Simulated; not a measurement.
These are results of DFT PBE, scalar-relativistic, plane waves, PAW, not measurements. All cells share a 420 eV cutoff and Γ-centred k meshes spaced about 0.3 Å⁻¹ or finer (0.25 for metals, 2π included). No spin polarisation. Cell and atoms relax within the symmetry of the start, first on a coarse mesh.

One candidate of a structure search for Li5Sn2 was a random cell (P-3m1), with a guessed size:

Space group P-3m1 (No. 164). a = 4.470 Å, b = 4.470 Å, c = 6.321 Å, α = 90.00°, β = 90.00°, γ = 120.00°
| atom | site | symmetry | x | y | z |
| --- | --- | --- | --- | --- | --- |
| Li | 3f | .2/m. | 0.5000 | 0.0000 | 0.5000 |
| Li | 2c | 3m. | 0.0000 | 0.0000 | 0.8169 |
| Sn | 2d | 3m. | 0.3333 | 0.6667 | 0.9552 |

Question: Where does the relaxation end?

Answer: It goes from P-3m1 at 15.6 Å³/atom to P6/mmm at 19.3 Å³/atom. Conventional cell: a = 5.538 Å, c = 5.084 Å. Li on a site of symmetry mmm has 4 Li at 2.77 Å, 4 Sn at 3.00 Å and 4 Li at 3.07 Å; Li on a site of symmetry 6mm has 1 Li at 2.42 Å, 1 Li at 2.66 Å, 6 Li at 3.07 Å and 6 Sn at 3.42 Å; Sn has 6 Li at 3.00 Å, 3 Sn at 3.20 Å and 6 Li at 3.42 Å.

```cif
data_structure
_symmetry_space_group_name_H-M 'P6/mmm'
_symmetry_Int_Tables_number 191
_cell_length_a 5.5382
_cell_length_b 5.5382
_cell_length_c 5.0838
_cell_angle_alpha 90.000
_cell_angle_beta 90.000
_cell_angle_gamma 120.000
_cell_volume 135.04
loop_
_atom_site_label
_atom_site_type_symbol
_atom_site_symmetry_multiplicity
_atom_site_Wyckoff_symbol
_atom_site_fract_x
_atom_site_fract_y
_atom_site_fract_z
_atom_site_occupancy
Li1 Li 3 g 0.50000 0.00000 0.50000 1
Li2 Li 2 e 0.00000 0.00000 0.76205 1
Sn1 Sn 2 c 0.33333 0.66667 0.00000 1
```

Question: How far does this end lie above the lowest Li5Sn2 cell of the search, and what is that cell?

Answer: It lies 188 meV/atom above the lowest cell, into which a cell as deposited in COD also relaxes. Space group R-3m (No. 166), trigonal, a = 4.717 Å, c = 19.779 Å. Li on a site of symmetry -3m is surrounded by 8 Li at 2.88 Å and 6 Sn at 3.28 Å; around Li on a site of symmetry 3m lie 5 Li at 2.78–2.88 Å, 3 Sn at 2.92 Å, 3 Sn at 3.31 Å and 3 Li at 3.34 Å; around Li on a second site of symmetry 3m lie 4 Sn at 2.77–2.87 Å, 4 Li at 2.78–2.88 Å and 6 Li at 3.31–3.34 Å; Sn has 7 Li at 2.77–2.92 Å, 1 Sn at 2.92 Å and 6 Li at 3.28–3.31 Å. Counting all near atoms (those within 1.25 times the shortest distance at each site; a plus sign parts nearer from farther groups; a slash parts the counts of unlike sites), the guess's end has Li 1+1/12, Sn 15 and the lowest cell has Li 8+6, Sn 8+6. The lowest cell has 18.2 Å³/atom and no gap on its mesh; the guess's end has none either.

The guess's end is held by its symmetry and can be a saddle point. Forms with larger cells weren't tried and may lie lower. Some types were kept out of the candidates beforehand, so the set may lack a known form.

Run times: 5 of the runs behind this (PBE cell relaxation; inputs of 7 atoms) took 19 s to 2.9 min of wall time each (median 2.9 min), on one thread of Arm Neoverse V2. Launch command: `dft run input.yaml --threads 1 --pin off --max-ram 2560MiB --backend cpu --events-out ev --progress --plain --runs-dir out`. The hosts were shared, so the times are rough. The program was a development build.
